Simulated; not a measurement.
## Structures of BaAlGe: which is lowest?

Plane-wave DFT with scalar-relativistic PAW potentials, cutoff 420 eV, Γ-centred meshes chosen by cell and gap, Gaussian smearing with energies taken to zero width. Every cell was relaxed (cell and atoms) in a run of its own, within the symmetry of its start. Functional: PBE.

Relaxed structures (starts from databases or built by putting these elements on another compound's sites):
A. Pnma, 12 atoms in the computed cell, a = 7.712 Å, b = 4.299 Å, c = 10.227 Å; sites (symmetry × multiplicity) Ba .m. × 4, Al .m. × 4, Ge .m. × 4; start: built
B. P-6m2, 3 atoms in the computed cell, a = 4.382 Å, c = 5.174 Å; sites (symmetry × multiplicity) Ba -6m2 × 1, Al -6m2 × 1, Ge -6m2 × 1; start: database

Question: Rank them by energy. Could pressure change the order?

Answer:
```csv
structure,group,E − E(lowest) (meV/atom),V (Å³/atom),gap on mesh (eV)
B,P-6m2,0.0,28.68,0.00
A,Pnma,5.4,28.26,0.00
```

B is lowest, 5 meV/atom under A. The two lowest differ in volume by under 3 %, too little for a first-order estimate of what pressure does to that pair (other pairs aren't weighed here); with rigid cells even 3 % in favour of the higher one would need about 1 GPa. Other structures may lie lower than all of these, and vibrations aren't counted.

Spin-orbit coupling is left out, which matters for the bands of heavy elements.

Of two timed runs behind this (PBE cell relaxation; inputs of 3 to 12 atoms), the shorter needed 67 s of wall time and the longer 5.2 min, on one thread of Arm Neoverse V2 (where recorded). Launch command of the longer: `dft run input.yaml --threads 1 --pin off --max-ram 2560MiB --backend cpu --events-out ev --progress --plain --runs-dir out`. Some hosts were shared, so the times are rough. The program was a development build.
